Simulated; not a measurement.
Pressure coefficients of MnSe

```cif
data_structure
_symmetry_space_group_name_H-M 'F-43m'
_symmetry_Int_Tables_number 216
_cell_length_a 5.9211
_cell_length_b 5.9211
_cell_length_c 5.9211
_cell_angle_alpha 90.000
_cell_angle_beta 90.000
_cell_angle_gamma 90.000
_cell_volume 207.59
loop_
_atom_site_label
_atom_site_type_symbol
_atom_site_symmetry_multiplicity
_atom_site_Wyckoff_symbol
_atom_site_fract_x
_atom_site_fract_y
_atom_site_fract_z
_atom_site_occupancy
Mn1 Mn 4 a 0.00000 0.00000 0.00000 1
Se1 Se 4 c 0.25000 0.25000 0.25000 1
```

The runs use the primitive cell with vectors (0.000, 2.961, 2.961), (2.961, 0.000, 2.961), (2.961, 2.961, 0.000) Å, to which the k mesh refers.

Symmetry: F-43m, No. 216, cubic system. Conventional cell: a = 5.921 Å, b = 5.921 Å, c = 5.921 Å, α = 90.00°, β = 90.00°, γ = 90.00°. Around Mn (site symmetry -43m) lie 4 Se at 2.56 Å. Se (site symmetry -43m) is surrounded by 4 Mn at 2.56 Å.

The cell is the one relaxed in the Materials Project (mp-2293), not relaxed further here; entries there can be hypothetical.

Other magnetic orders may lie lower; this is the state that the run reached.

These are results of DFT, LDA, all-electron LAPW, scalar-relativistic, not measurements.

Sampling and basis: a Γ-centred 10×10×10 k mesh, Fermi–Dirac smearing of 0.08 eV, basis error target 0.5 meV/atom, spin-polarised from start moments Mn1 4 μB.

The cell is scaled evenly with fractional coordinates held.

| V/V(cell) | P (GPa) | cell moment (μB) |
| --- | --- | --- |
| 0.9600 | -3.70 | 4.787 |
| 0.9800 | -4.33 | 4.836 |
| 1.0000 | -4.95 | 4.875 |
| 1.0200 | -5.55 | 4.906 |

**Question.** From the rows at 0.9800 and 1.0200, what is the bulk modulus at the cell's volume?

**Answer.** B = −ΔP/Δln V = −[(-5.55) − (-4.33)]/0.04001 = 30.5 GPa. This is the modulus at -4.95 GPa, not at zero pressure.

In a magnetic metal the moment, and with it the modulus, depend on the k mesh by some per cent, and the slopes vary along the table.

**Question.** How does the moment scale with volume?

**Answer.** dln M/dln V = ln(4.906/4.836)/0.04001 = 0.4: expansion raises it.

**Question.** Predict the row at V/V(cell) = 1.0400. How far is a linear estimate of P off?

**Answer.** P = -6.12 GPa, moment 4.930 μB. The linear estimate P(cell) − B ln(V/V(cell)) = -6.15 GPa misses by 0.03 GPa, since the modulus falls on expansion.

Run times: 5 timed runs behind this (inputs of 2 atoms) needed 60 to 95 s of wall time each (median 61 s), on one thread (processor not recorded). Launch command: `dft run input.yaml --threads 1 --pin off --max-ram 3072MiB --backend cpu --events-out ev --progress --plain --runs-dir out`. The program was a development build.
